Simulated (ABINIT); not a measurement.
Li2O:

```
CELL_PARAMETERS angstrom
0.00000 2.32685 2.32685
2.32685 0.00000 2.32685
2.32685 2.32685 0.00000
ATOMIC_POSITIONS crystal
O 0.00000 0.00000 0.00000
Li 0.25000 0.25000 0.25000
Li 0.75000 0.75000 0.75000
```

The cell comes from a database or a generator and needn't be the stable form of this composition.

Base run:

```yaml
Program: ABINIT 10.8.3 (patched build)
Functional: PBE
Potentials_or_basis: JTH PAW PBE v2.0
Cutoff: 626 eV
k_mesh: 10 × 10 × 10
Occupations: fermi-dirac, width 0.05 eV
Spin: no spin polarisation
```

Its results: band gap on the k mesh 4.93 eV, indirect (least direct gap 5.08 eV); pressure -1.7 GPa.

The run is repeated on the same cell with these changes: functional from PBE to rPW86PBE. What comes out?

Band gap on the k mesh 5.07 eV, indirect (least direct gap 5.20 eV); pressure -0.9 GPa.

Caveats: the PAW data sets were made with another functional, which shifts forces and pressure a little (some runs).

Wall-clock times with 3 atoms in the input: PBE band structure, 47 s; rPW86PBE band structure, 54 s. They ran on one thread of Arm Neoverse V1. Launch command: `abinit run.abi > log 2>&1`. Each time covers all that its run computed. The hosts were shared, so the times are rough.
